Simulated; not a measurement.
# CsIO3: the cell at several levels of theory

An exercise on one series of results from a longer session: the logs are not shown, and one member is left open.

The runs shown are made with an electronic-structure code. PAW datasets, plane waves, zero pressure. (Simulation; spin polarisation is off.)

**The system as given**

Space group R3m (No. 160), trigonal; conventional cell a = 6.605 Å, c = 8.087 Å, 20.37 Å³ an atom. Around Cs lie 12 O at 3.33 Å; around I lie 3 O at 1.89 Å; around O lie 1 I at 1.89 Å.

Coordinates:

```cif
data_structure
_symmetry_space_group_name_H-M 'R3m:H'
_symmetry_Int_Tables_number 160
_cell_length_a 6.6051
_cell_length_b 6.6051
_cell_length_c 8.0870
_cell_angle_alpha 90.000
_cell_angle_beta 90.000
_cell_angle_gamma 120.000
_cell_volume 305.55
loop_
_atom_site_label
_atom_site_type_symbol
_atom_site_symmetry_multiplicity
_atom_site_Wyckoff_symbol
_atom_site_fract_x
_atom_site_fract_y
_atom_site_fract_z
_atom_site_occupancy
Cs1 Cs 3 a 0.00000 0.00000 0.31190 1
I1 I 3 a 0.00000 0.00000 0.80330 1
O1 O 9 b 0.13770 0.86230 0.67400 1
```

Set-up of the first run:

The input, input.yaml:

```yaml
crystal:
  lattice:
    - [3.30255, 1.9067281315, 2.6956666667]
    - [-3.30255, 1.9067281315, 2.6956666667]
    - [0.0, -3.813456263, 2.6956666667]
  atoms:
    - { symbol: Cs, position: [0.3119, 0.3119, 0.3119] }
    - { symbol: I, position: [0.8033, 0.8033, 0.8033] }
    - { symbol: O, position: [0.8117, 0.3986, 0.8117] }
    - { symbol: O, position: [0.8117, 0.8117, 0.3986] }
    - { symbol: O, position: [0.3986, 0.8117, 0.8117] }
kpoints:
  mp_grid: { grid: [6, 6, 6] }
hamiltonian:
  xc: pbe
scf:
  occupations: { method: fermi_dirac, width: 0.02 }
relax:
  f_tol: 0.005
  cell: {}
```

Among the steps run: PBE: cell and atoms; r2SCAN: cell and atoms; PBEsol: cell and atoms; Relaxation with LDA.

One of the session's tables, all rows but one given; the rest of the session is left out.

```
 level  a (Å)  c (Å)  volume (Å³/atom)
   PBE  6.737  8.443            22.128
r2SCAN  6.629  8.121            20.603
PBEsol  6.521  8.021            19.690
   LDA      ?      ?                 ?
```

Q: Estimate the row for LDA from the others.

**Answer.** a (Å): 6.361; c (Å): 7.744; volume (Å³/atom): 18.091. In the column «a (Å)» it is the lowest.

The volume runs from LDA (least) to PBE (most), a spread of 22.3 %, or 6.9 % in length if all axes shared it alike.

To keep in mind: Warnings in the runs' records: band table not solved further.
